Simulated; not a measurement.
## Levels at Γ against strain in CuCl

```
CELL_PARAMETERS angstrom
3.91000 0.00000 0.00000
-1.95500 3.38616 0.00000
0.00000 0.00000 6.42000
ATOMIC_POSITIONS crystal
Cu 0.33333 0.66667 0.00000
Cu 0.66667 0.33333 0.50000
Cl 0.33333 0.66667 0.38500
Cl 0.66667 0.33333 0.88500
```

Atom numbers follow the list: Cu1, Cu2, Cl3, Cl4.

The cell comes from COD entry 9008865, which wasn't checked; take it as a given geometry.

Theory: DFT, PBEsol, all-electron LAPW, scalar-relativistic.

The runs use a Γ-centred 12×12×7 k mesh, Fermi–Dirac smearing of 0.03 eV, basis error target 0.5 meV/atom, no spin polarisation.

The strain is applied along the Cartesian axes of the cell as listed (the other components stay zero). Fractional coordinates are held (clamped ions).

Only quantities that a quadratic follows smoothly over the whole series are listed; rougher ones are left out.

```tsv
εzz	direct gap at Γ (eV)
-0.0200	0.369
0.0000	0.339
0.0100	0.327
0.0200	0.317
```

Fit the series and give the slopes at zero strain.

Least-squares fits y = p0 + p1 x + p2 x² to the rows give direct gap at Γ (eV): p1 = -1.3, p2 = 10.

One run, at εzz = -0.0100, is withheld. Predict its row.

The fits give 0.353; the run gave 0.353.

Cost: 5 timed runs behind this (inputs of 4 atoms) took 52 s to 4.1 min of wall time each (median 54 s), on one thread of AMD EPYC 9R45 (Zen 5) or Arm Neoverse V1. Launch command: `dft run input.yaml --threads 1 --pin off --max-ram 4096MiB --backend cpu --events-out ev --progress --plain --runs-dir out`. The hosts were shared, so the times are rough. The program was a development build.
